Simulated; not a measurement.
## Response of LuHg to small distortions

```
CELL_PARAMETERS angstrom
3.61003 0.00000 0.00000
0.00000 3.61003 0.00000
0.00000 0.00000 3.61003
ATOMIC_POSITIONS crystal
Lu 0.50000 0.50000 0.50000
Hg 0.00000 0.00000 0.00000
```

Atom numbers follow the list: Lu1, Hg2.

The conventional cell has a = 3.610 Å, b = 3.610 Å, c = 3.610 Å, α = 90.00°, β = 90.00°, γ = 90.00°. Lu (atom 1) has 8 Hg at 3.13 Å as nearest neighbours. Hg (atom 2) is surrounded by 8 Lu at 3.13 Å.

Structure from Materials Project entry mp-2522 (possibly hypothetical), not relaxed further.

Spin–orbit coupling is left out, though it moves levels of the heavy atoms by tenths of an eV or more.

All numbers below come from DFT, PBE, all-electron LAPW, scalar-relativistic.

The runs use a Γ-centred 10×10×10 k mesh, Fermi–Dirac smearing of 0.05 eV, basis error target 0.5 meV/atom, no spin polarisation.

The unchanged cell is at 2.84 GPa, so energy changes include a term −P ΔV where the volume moves.

In a metal, stresses and small energies carry noise from the k mesh.

x, y and z are the Cartesian axes of the cell as listed; fractional coordinates follow a strain, and an engineering shear is twice the off-diagonal strain component.

Task: One change gave: energy change under 1 meV/atom; stress change (xx, yy, zz, yz, xz, xy) 0.23, 0.23, -0.47, 0.00, 0.00, 0.00 GPa, compression positive. Which change was it?
A. z strained by +1 % at fixed volume
B. x and y strained by +1 %, z held
C. atom 1 (Lu) moved by (0.0462, 0.0462, 0.0462) Å

Result: A. For x and y strained by +1 %, z held: energy change -6 meV/atom; stress change (xx, yy, zz, yz, xz, xy) -1.77, -1.77, -1.28, 0.00, 0.00, 0.00 GPa, compression positive. For atom 1 (Lu) moved by (0.0462, 0.0462, 0.0462) Å: energy change +4 meV/atom; stress change (xx, yy, zz, yz, xz, xy) 0.13, 0.13, 0.13, 0.09, 0.09, 0.09 GPa, compression positive; change of the force on Lu1 (-0.122, -0.122, -0.122) eV/Å.

Task: What force constant does this one finite step give for Lu1 along its displacement (all its periodic images move with it)?

Result: k = −ΔF·u/|u|² = 2.64 eV/Å², so the force pulls the atom back.

Run times: 4 timed runs behind this (inputs of 2 atoms) took 43 s to 2.2 min of wall time each, on one thread (processor not recorded). Launch command of the longest: `dft run input.yaml --threads 1 --pin off --max-ram 2048MiB --backend cpu --events-out ev --progress --plain --runs-dir out`. The program was a development build.
